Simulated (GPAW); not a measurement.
Runs of GPAW 26.7.0 on AlN. The structure is hexagonal, space group P6_3mc (No. 186). Conventional cell: a = 3.113 Å, b = 3.113 Å, c = 4.981 Å, α = 90.00°, β = 90.00°, γ = 120.00°. Al (site symmetry 3m) is surrounded by 4 N at 1.89 Å. N (site symmetry 3m) has 4 Al at 1.89 Å as nearest neighbours. 

| task | level | potentials or basis | cell | optimizer | fmax | max steps | eigensolver | band path | gap on the mesh (eV) | pressure (GPa) | relaxed volume (Å³/atom) | largest force (eV/Å) |
| --- | --- | --- | --- | --- | --- | --- | --- | --- | --- | --- | --- | --- |
| relaxation of cell and atoms | revPBE+D4 | the program's PAW data sets (release 1.2.1) made for this functional, pw | relaxed | FIRE | 0.02 eV/Å | 40 | - | - | 4.33 | -0.2 | 10.33 | 0.02 |
| relaxation of cell and atoms | BP86+D4 | PAW data sets generated in the run's folder for this functional, pw | relaxed | BFGS | 0.02 eV/Å | 60 | - | - | 4.42 | 0.0 | (a) | 0.01 |
| relaxation of cell and atoms | BLYP+D4 | PAW data sets generated in the run's folder for this functional, pw | relaxed | BFGS | 0.02 eV/Å | 60 | davidson | - | 4.67 | 0.1 | 10.31 | 0.01 |
| band structure | rSCAN | GPAW PAW data sets (gpaw-data 1.2.1), pw | as given | - | - | - | - | GMKGALHA,LM,KH | (b) | (c) | - | 0.13 |
| relaxation of cell and atoms | BLYP+D3(BJ) | PAW data sets generated in the run's folder for this functional, pw | relaxed to 20 GPa | FIRE | 0.01 eV/Å | 40 | davidson | - | 5.39 | 20.1 | - | - |

Alike in all rows: no spin polarisation; k mesh 7 × 7 × 4; cutoff (eV) 800; smearing fermi-dirac 0.05 eV.

Task: Fill in the values left out.

Result: (a) 10.30; (b) 4.93; (c) -1.3.

Caveats: the real-space grid changes only in steps as the cell moves (some runs); the PAW data sets were made with another functional, which shifts forces and pressure a little (some runs); an odd mesh through Γ misses points on the zone boundary, where band edges often lie (some runs).

Runs at the PBE level aren't shown here.

Wall times with 4 atoms in the input: BP86+D4 cell relaxation, 90 s; BLYP+D4 cell relaxation, 93 s; rSCAN band structure, 1.7 min; revPBE+D4 cell relaxation, 2.2 min; BLYP+D3(BJ) cell relaxation, 3.2 min. They ran on one thread of AMD EPYC 9R14 (Zen 4) or AMD EPYC 9R45 (Zen 5). The times give a sense of scale, and aren't a controlled comparison. The hosts were shared, so the times are rough.
